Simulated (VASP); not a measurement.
# Mg3Sb2 (P-3m1) in VASP: further runs

One crystal, Mg3Sb2, is run at these levels: RPBE+D3, RPBE+D3(BJ), RPBE+D4; tasks: relaxation of cell and atoms.

All numbers are computed with VASP 6.6.1; they aren't measurements. Logs are shortened: lines on timing, memory, paths and dates and some standing lists are left out, and cuts for length are marked.

### 1 The structure

Symmetry: P-3m1, No. 164, trigonal system. The conventional cell has a = 4.582 Å, b = 4.582 Å, c = 7.244 Å, α = 90.00°, β = 90.00°, γ = 120.00°. Sb (site symmetry 3m) is surrounded by 7 Mg at 2.82 to 3.15 Å. Mg (site symmetry -3m) has 6 Sb at 3.15 Å as nearest neighbours. Mg (site symmetry 3m) is surrounded by 4 Sb at 2.82 to 2.86 Å.

### 2 Relaxation of cell and atoms, RPBE+D3

Contents of INCAR:

```
PREC = Accurate ; ENCUT = 600
EDIFF = 1E-6 ; ISMEAR = -1
SIGMA = 0.05 ; LREAL = F
LASPH = T ; NELM = 60
ALGO = Normal ; ISIF = 3
LWAVE = F ; LCHARG = F
GGA = RP ; IVDW = 11
IBRION = 2 ; NSW = 60
EDIFFG = -0.01
```

Contents of KPOINTS:

```
Automatic mesh
0
Gamma
  7 7 4
```

Contents of POSCAR:

```
Mg3Sb2
1.0
    4.5820000000      0.0000000000      0.0000000000
   -2.2910000000      3.9681284001      0.0000000000
    0.0000000000      0.0000000000      7.2440000000
Sb Mg
2 3
Direct
    0.6666666667      0.3333333333      0.7650000000
    0.3333333333      0.6666666667      0.2350000000
    0.0000000000      0.0000000000      0.0000000000
    0.6666666667      0.3333333333      0.3700000000
    0.3333333333      0.6666666667      0.6300000000
```

Potentials or basis: VASP PAW PBE potentials, release 64 (Sb, Mg).

Launch:

```sh
$ cat potpaw_PBE.64/Sb/POTCAR potpaw_PBE.64/Mg/POTCAR > POTCAR
$ mpirun -np 1 vasp_std > vasp.out
```

OUTCAR:

```text
PREC = Accurate
   ENCUT = 600
   EDIFF = 1E-6
   ISMEAR = -1
   LREAL = F
   LASPH = T
   NELM = 60
   ISIF = 3
   GGA = RP
   IVDW = 11
   IBRION = 2
   NSW = 60
   EDIFFG = -0.01
 IVDW          = 11

 ion  position               nearest neighbor table
   1  0.667  0.333  0.765-   5 2.82   5 2.82   5 2.82   4 2.86   3 3.15   3 3.15   3 3.15
   2  0.333  0.667  0.235-   4 2.82   4 2.82   4 2.82   5 2.86   3 3.15   3 3.15   3 3.15
   3  0.000  0.000  0.000-   1 3.15   2 3.15   2 3.15   1 3.15   1 3.15   2 3.15
   4  0.667  0.333  0.370-   2 2.82   2 2.82   2 2.82   1 2.86   5 3.25   5 3.25   5 3.25
   5  0.333  0.667  0.630-   1 2.82   1 2.82   1 2.82   2 2.86   4 3.25   4 3.25   4 3.25

  LATTYP: Found a hexagonal cell.
 ALAT       =     4.5820000000
 C/A-ratio  =     1.5809690092

  Lattice vectors:

 A1 = (   4.5820000000,   0.0000000000,   0.0000000000)
 A2 = (  -2.2910000000,   3.9681284001,   0.0000000000)
 A3 = (   0.0000000000,   0.0000000000,   7.2440000000)

Analysis of symmetry for initial positions (statically):
=====================================================================
 Subroutine PRICEL returns:
 Original cell was already a primitive cell.

 Routine SETGRP: Setting up the symmetry group for a
 hexagonal supercell.

 Subroutine GETGRP returns: Found 12 space group operations
 (whereof 12 operations were pure point group operations)
 out of a pool of 24 trial point group operations.

The static configuration has the point symmetry D_3d.

Analysis of symmetry for dynamics (positions and initial velocities):
=====================================================================
 Subroutine PRICEL returns:
 Original cell was already a primitive cell.

 Routine SETGRP: Setting up the symmetry group for a
 hexagonal supercell.

 Subroutine GETGRP returns: Found 12 space group operations
 (whereof 12 operations were pure point group operations)
 out of a pool of 24 trial point group operations.

The dynamic configuration has the point symmetry D_3d.

 Subroutine INISYM returns: Found 12 space group operations
 (whereof 12 operations are pure point group operations),
 and found     1 'primitive' translations

----------------------------------------------------------------------------------------

                                     Primitive cell

  volume of cell :     131.7101

  direct lattice vectors                    reciprocal lattice vectors
     4.582000000  0.000000000  0.000000000     0.218245308  0.126003987  0.000000000
    -2.291000000  3.968128400  0.000000000     0.000000000  0.252007974  0.000000000
     0.000000000  0.000000000  7.244000000     0.000000000  0.000000000  0.138045279

  length of vectors
     4.582000000  4.582000000  7.244000000     0.252007974  0.252007974  0.138045279

  position of ions in fractional coordinates (direct lattice)
     0.666666667  0.333333333  0.765000000
     0.333333333  0.666666667  0.235000000
     0.000000000  0.000000000  0.000000000
     0.666666667  0.333333333  0.370000000
     0.333333333  0.666666667  0.630000000

  ion indices of the primitive-cell ions
   primitive index   ion index
                 1           1
                 2           2
                 3           3
                 4           4
                 5           5

----------------------------------------------------------------------------------------

 KPOINTS: Automatic mesh

Automatic generation of k-mesh.
 Grid dimensions read from file:
 generate k-points for:    7    7    4

 Generating k-lattice:

  Cartesian coordinates                     Fractional coordinates (reciprocal lattice)
     0.031177901  0.018000570  0.000000000     0.142857143  0.000000000  0.000000000
     0.000000000  0.036001139  0.000000000     0.000000000  0.142857143  0.000000000
     0.000000000  0.000000000  0.034511320     0.000000000  0.000000000  0.250000000

  Length of vectors
     0.036001139  0.036001139  0.034511320

  Shift w.r.t. Gamma in fractional coordinates (k-lattice)
     0.000000000  0.000000000  0.000000000

[... 44 lines left out ...]
 NGX is ok and might be reduce to    40
   NGX = 19   NGY = 19   NGZ = 29

--------------------------------------- Ionic step        1  -------------------------------------------

 number of electron      16.0000000 magnetization

 Free energy of the ion-electron system (eV)
  ---------------------------------------------------
  ext. energy  EPLUGINS =         0.00000000
  ---------------------------------------------------
  free energy    TOTEN  =       -13.35145054 eV

  energy without entropy =      -13.35115414  energy(sigma->0) =      -13.35130234

------------------------ aborting loop because EDIFF is reached ----------------------------------------

 Edisp (eV)   -1.99544

 E8    (eV) :    -0.5272

  FORCE on cell =-STRESS in cart. coord.  units (eV):
  Direction    XX          YY          ZZ          XY          YZ          ZX
  --------------------------------------------------------------------------------------
  -------------------------------------------------------------------------------------
  Total       0.12579     0.12579     0.76524     0.00000     0.00000    -0.00000
  in kB       1.53019     1.53019     9.30872     0.00000     0.00000    -0.00000
  external pressure =        4.12 kB  Pullay stress =        0.00 kB
[... 106 lines left out ...]
  FREE ENERGIE OF THE ION-ELECTRON SYSTEM (eV)
  ---------------------------------------------------
  free  energy   TOTEN  =       -15.3800955759 eV

  energy  without entropy=      -15.3795919562  energy(sigma->0) =      -15.37984377

[... ionic steps 4 to 8 ...]

--------------------------------------- Ionic step        9  -------------------------------------------

 number of electron      16.0000000 magnetization

------------------------ aborting loop because EDIFF is reached ----------------------------------------

 Edisp (eV)   -1.99966

 E8    (eV) :    -0.5228
[... 75 lines left out ...]
  energy  without entropy=      -15.3906796053  energy(sigma->0) =      -15.39121694

--------------------------------------- Ionic step       11  -------------------------------------------

 number of electron      16.0000000 magnetization

 Free energy of the ion-electron system (eV)
  ---------------------------------------------------
  ext. energy  EPLUGINS =         0.00000000
  ---------------------------------------------------
  free energy    TOTEN  =       -13.39145892 eV

  energy without entropy =      -13.39036366  energy(sigma->0) =      -13.39091129

 E-fermi :   4.6399     XC(G=0):  -8.6708

 val. band max:        4.5927250415   @ k =   0.0000   0.0000   0.0000
 cond. band min:       4.7870290402   @ k =   0.0000   0.4286   0.2500
 fundamental gap:      0.1943039987
 Fermi energy:         4.6399423121

 k-point     1 :       0.0000    0.0000    0.0000
  band No.  band energies     occupation
      1      -5.7365      2.00000
      2      -4.4854      2.00000
      3      -0.3226      2.00000
      4       3.3988      2.00000
      5       3.3988      2.00000
      6       4.1039      1.99996
      7       4.1039      1.99996
      8       4.5927      1.43995
      9       5.6850      0.00000
     10       5.7363      0.00000
     11       7.5274      0.00000
     12       7.5274      0.00000
[... 331 lines left out ...]
 k-point    24 :       0.4286   -0.0000    0.5000
  band No.  band energies     occupation
      1      -4.5180      2.00000
      2      -4.4348      2.00000
      3      -0.2500      2.00000
      4       0.0862      2.00000
      5       2.6719      2.00000
      6       2.8238      2.00000
      7       2.9211      2.00000
      8       3.0160      2.00000
      9       5.0358      0.00073
     10       5.9946      0.00000
     11       6.4221      0.00000
     12       6.8735      0.00000

 [... further k-points ...]

------------------------ aborting loop because EDIFF is reached ----------------------------------------

 Edisp (eV)   -2.00033

 E8    (eV) :    -0.5228

  FORCE on cell =-STRESS in cart. coord.  units (eV):
  Direction    XX          YY          ZZ          XY          YZ          ZX
  --------------------------------------------------------------------------------------
  -------------------------------------------------------------------------------------
  Total      -0.00348    -0.00348     0.01570     0.00000     0.00000     0.00000
  in kB      -0.04225    -0.04225     0.19087     0.00000     0.00000     0.00000
  external pressure =        0.04 kB  Pullay stress =        0.00 kB
[... 20 lines left out ...]
  FREE ENERGIE OF THE ION-ELECTRON SYSTEM (eV)
  ---------------------------------------------------
  free  energy   TOTEN  =       -15.3917888152 eV

  energy  without entropy=      -15.3906935563  energy(sigma->0) =      -15.39124119

 reached required accuracy - stopping structural energy minimisation
```

It took 3.3 min on 1 thread of Intel Xeon Platinum 8559C (Emerald Rapids), shared host; peak memory 0.36 GiB.

Results:

```yaml
Free_energy: -15.3918 eV
Relaxed_volume: 26.36 Å³/atom
Relaxed_cell: a = 4.590 Å, b = 4.590 Å, c = 7.224 Å, α = 90.00°, β = 90.00°, γ = 120.00°
Space_group_after_relaxing_to_0.05_Å: P-3m1 (No. 164)
Energy_gained_by_relaxing: 9.0 meV/atom
Ionic_steps: 11
Pressure_after_relaxing: 0.0 GPa
Band_gap_on_the_k_mesh: 0.19 eV, indirect (least direct gap 1.09 eV)
Dispersion_energy_per_atom: -0.400 eV
```

Step by step:
```
step  energy change (eV)  largest force (eV/Å)  pressure (GPa)  volume (Å³)
   1              0.0000                0.5039            0.41       131.71
   2             -0.0266                0.2759           -0.19       133.00
   3             -0.0332                0.1036           -0.65       134.14
   4             -0.0422                0.0401           -0.09       132.17
   5             -0.0429                0.0150            0.14       131.44
   6             -0.0445                0.0184            0.03       131.67
   7             -0.0447                0.0221           -0.02       131.79
   8             -0.0447                0.0219           -0.01       131.78
   9             -0.0448                0.0171            0.01       131.74
  10             -0.0449                0.0056            0.05       131.64
  11             -0.0449                0.0017            0.00       131.81
```

Final structure:
```
CELL_PARAMETERS angstrom
4.58996 0.00000 0.00000
-2.29498 3.97502 0.00000
0.00000 0.00000 7.22432
ATOMIC_POSITIONS crystal
Sb 0.66667 0.33333 0.77438
Sb 0.33333 0.66667 0.22562
Mg 0.00000 0.00000 0.00000
Mg 0.66667 0.33333 0.36331
Mg 0.33333 0.66667 0.63669
```

Levels at points of the mesh, in eV from the valence-band top:
| k point | band 6 | band 7 | band 8 | band 9 | band 10 | band 11 |
| --- | --- | --- | --- | --- | --- | --- |
| (0.00, 0.00, 0.00) | -0.49 | -0.49 | 0.00 | 1.09 | 1.14 | 2.93 |
| (0.00, 0.00, 0.50) | -0.87 | -0.84 | -0.84 | 1.68 | 1.82 | 2.60 |

Caveat: the PAW data sets were made with another functional, which shifts forces and pressure a little; spin-orbit coupling is left out, which moves the levels of the heavy elements; an odd mesh through Γ misses points on the zone boundary, where band edges often lie.

### 3 Relaxation of cell and atoms, RPBE+D3(BJ)

Contents of INCAR:

```
SYSTEM = Mg3Sb2
ALGO = Normal ; EDIFF = 1E-7
EDIFFG = -0.01 ; ENCUT = 600
GGA = RP ; IBRION = 2
ISIF = 3 ; ISMEAR = -1
IVDW = 12 ; LASPH = .TRUE.
LCHARG = .FALSE. ; LREAL = .FALSE.
LWAVE = .FALSE. ; NELM = 100
NSW = 60 ; PREC = Accurate
SIGMA = 0.05
```

Contents of KPOINTS:

```
k-points
0
G
  7 7 4
  0 0 0
```

POSCAR is that of step 2.

Potentials or basis: VASP PAW PBE potentials, release 64 (Sb, Mg).

Launch:

```sh
$ cat potpaw_PBE.64/Sb/POTCAR potpaw_PBE.64/Mg/POTCAR > POTCAR
$ mpirun -np 1 vasp_std > vasp.out
```

Wall time 7.1 min (1 thread of Intel Xeon Platinum 8559C (Emerald Rapids), shared host); peak memory 0.38 GiB.

The run converged. Its results:

```yaml
Free_energy: -22.5854 eV
Relaxed_volume: 20.34 Å³/atom
Relaxed_cell: a = 4.298 Å, b = 4.298 Å, c = 6.355 Å, α = 90.00°, β = 90.00°, γ = 120.00°
Space_group_after_relaxing_to_0.05_Å: P-3m1 (No. 164)
Energy_gained_by_relaxing: 288.1 meV/atom
Ionic_steps: 18
Pressure_after_relaxing: 0.0 GPa
Largest_force_after_relaxing: 0.008 eV/Å
Band_gap_on_the_k_mesh: none (metal or under the smearing width)
Dispersion_energy_per_atom: -2.219 eV
```

Forces in eV/Å, atoms in the order of the input:
```
Sb   0.000  0.000  0.002
Sb   0.000  0.000 -0.002
Mg   0.000  0.000  0.000
Mg   0.000  0.000  0.008
Mg   0.000  0.000 -0.008
```

The path:
```
step  energy change (eV)  largest force (eV/Å)  pressure (GPa)  volume (Å³)
   1              0.0000                0.5260          -10.91       131.71
   2             -1.1004                1.8412            3.81       100.40
   3             -1.1407                1.6260            0.55       104.35
   4             -1.3351                0.8736            0.82       102.34
   5             -1.4027                0.2204            1.70       100.07
   6             -1.4037                0.2077            1.57       100.32
   7             -1.4261                0.0925           -1.18       103.42
   8             -1.4289                0.0187           -0.51       102.62
   9             -1.4327                0.1245            0.03       101.89
  10             -1.4328                0.1328            0.07       101.83
  11             -1.4350                0.1104            0.11       101.72
  12             -1.4387                0.0489            0.23       101.38
  13             -1.4389                0.0787            0.28       101.27
  14             -1.4393                0.0569           -0.41       102.09
  15             -1.4398                0.0657           -0.12       101.75
  16             -1.4403                0.0178            0.05       101.57
  17             -1.4403                0.0179            0.04       101.58
  18             -1.4403                0.0080           -0.03       101.68
```

Final structure:
```
Sb Mg
1.0
     4.29836    0.00000    0.00000
    -2.14918    3.72249    0.00000
     0.00000    0.00000    6.35459
Sb Mg
2 3
Direct
  0.66667 0.33333 0.79561
  0.33333 0.66667 0.20439
  0.00000 0.00000 0.00000
  0.66667 0.33333 0.36136
  0.33333 0.66667 0.63864
```

Levels at points of the mesh, in eV from the Fermi level:
```csv
k point,band 4,band 5,band 6,band 7,band 8,band 9,band 10,band 11,band 12
"(0.00, 0.00, 0.00)",-1.88,-1.88,-0.72,-0.72,0.39,1.30,2.39,2.89,2.89
"(0.00, 0.00, 0.50)",-2.89,-1.54,-1.54,-1.07,-1.07,1.41,2.31,2.31,2.55
```

Caveat: the volume moved by over 15 % at a fixed basis, so the end points are rough; the PAW data sets were made with another functional, which shifts forces and pressure a little; the volume moved by -23 % from the deposited cell, more than functionals usually miss; pairwise dispersion overbinds metals, which lowers pressure and volume. Spin-orbit coupling is left out, which matters for the levels of Sb.

### 4 Relaxation of cell and atoms, RPBE+D4

Contents of INCAR:

```
ALGO = Normal
EDIFF = 1E-6
EDIFFG = -0.02
ENCUT = 600
GGA = RP
IBRION = 2
ISIF = 3
ISMEAR = -1
IVDW = 13
LASPH = T
LCHARG = F
LREAL = F
LWAVE = F
NELM = 100
NSW = 60
PREC = Accurate
SIGMA = 0.05
```

Contents of KPOINTS:

```
k-points
0
Gamma
  7 7 4
```

POSCAR is that of step 3.

Launch:

```sh
$ cat potpaw_PBE.64/Sb/POTCAR potpaw_PBE.64/Mg/POTCAR > POTCAR
$ mpirun -np 1 vasp_std > vasp.out
```

It took 2.5 min on 1 thread of Intel Xeon Platinum 8559C (Emerald Rapids), shared host; peak memory 0.34 GiB.

It converged, with:

| Property | Result |
| --- | --- |
| Free energy | -16.0254 eV |
| Relaxed volume | 25.26 Å³/atom |
| Relaxed cell | a = 4.525 Å, b = 4.525 Å, c = 7.125 Å, α = 90.00°, β = 90.00°, γ = 120.00° |
| Space group after relaxing (to 0.05 Å) | P-3m1 (No. 164) |
| Energy gained by relaxing | 16.8 meV/atom |
| Ionic steps | 7 |
| Pressure after relaxing | 0.0 GPa |
| Largest force after relaxing | 0.017 eV/Å |
| Band gap on the k mesh | 0.22 eV, indirect (least direct gap 1.23 eV) |
| Dispersion energy per atom | -0.544 eV |

Forces in eV/Å, atoms in the order of the input:
```
Sb   0.000  0.000 -0.002
Sb   0.000  0.000  0.002
Mg   0.000  0.000  0.000
Mg   0.000  0.000  0.017
Mg   0.000  0.000 -0.017
```

Stress tensor (GPa, compression positive):
```
 0.04  0.00  0.00
 0.00  0.04  0.00
 0.00  0.00 -0.10
```

The path:
| step | energy change (eV) | largest force (eV/Å) | pressure (GPa) | volume (Å³) |
| --- | --- | --- | --- | --- |
| 1 | 0.0000 | 0.5730 | -1.30 | 131.71 |
| 2 | -0.0493 | 0.4569 | -0.09 | 127.69 |
| 3 | -0.0583 | 0.3789 | 0.80 | 125.17 |
| 4 | -0.0790 | 0.1333 | 0.24 | 126.01 |
| 5 | -0.0823 | 0.0507 | -0.08 | 126.55 |
| 6 | -0.0823 | 0.0496 | -0.07 | 126.52 |
| 7 | -0.0838 | 0.0168 | -0.01 | 126.32 |

Final structure:
```xyz
5
Lattice="4.5246 0.0000 0.0000 -2.2623 3.9184 0.0000 0.0000 0.0000 7.1248" Properties=species:S:1:pos:R:3 pbc="T T T"
Sb    2.2623    1.3061    5.5490
Sb    0.0000    2.6123    1.5758
Mg    2.2623    3.9184    7.1248
Mg    2.2623    1.3061    2.6174
Mg    0.0000    2.6123    4.5074
```

Levels at points of the mesh, in eV from the valence-band top:
```tsv
k point	band 5	band 6	band 7	band 8	band 9	band 10	band 11	band 12
(0.00, 0.00, 0.00)	-1.23	-0.48	-0.48	0.00	1.23	1.31	2.99	2.99
(0.00, 0.00, 0.50)	-0.88	-0.88	-0.86	-0.86	1.74	1.97	2.61	2.61
```

Caveat: the PAW data sets were made with another functional, which shifts forces and pressure a little; spin-orbit coupling is left out, which moves the levels of the heavy elements; an odd mesh through Γ misses points on the zone boundary, where band edges often lie.

### 5 Summary

| level | gap on the mesh (eV) | pressure (GPa) | relaxed volume (Å³/atom) | largest force (eV/Å) |
| --- | --- | --- | --- | --- |
| RPBE+D3 | 0.19 | 0.0 | 26.36 | - |
| RPBE+D3(BJ) | none | 0.0 | 20.34 | 0.01 |
| RPBE+D4 | 0.22 | 0.0 | 25.26 | 0.02 |

Alike in all rows: task relaxation of cell and atoms; potentials or basis VASP PAW PBE potentials, release 64 (Sb, Mg); no spin polarisation; cell relaxed; k mesh 7 × 7 × 4; cutoff (eV) 600; smearing fermi-dirac 0.05 eV.

Caveats: the PAW data sets were made with another functional, which shifts forces and pressure a little; spin-orbit coupling is left out, which moves the levels of the heavy elements (some runs); an odd mesh through Γ misses points on the zone boundary, where band edges often lie (some runs); the volume moved by over 15 % at a fixed basis, so the end points are rough (some runs); the volume moved by -23 % from the deposited cell, more than functionals usually miss (some runs); pairwise dispersion overbinds metals, which lowers pressure and volume (some runs).

Absolute energies hang on the potentials; compare differences alone.
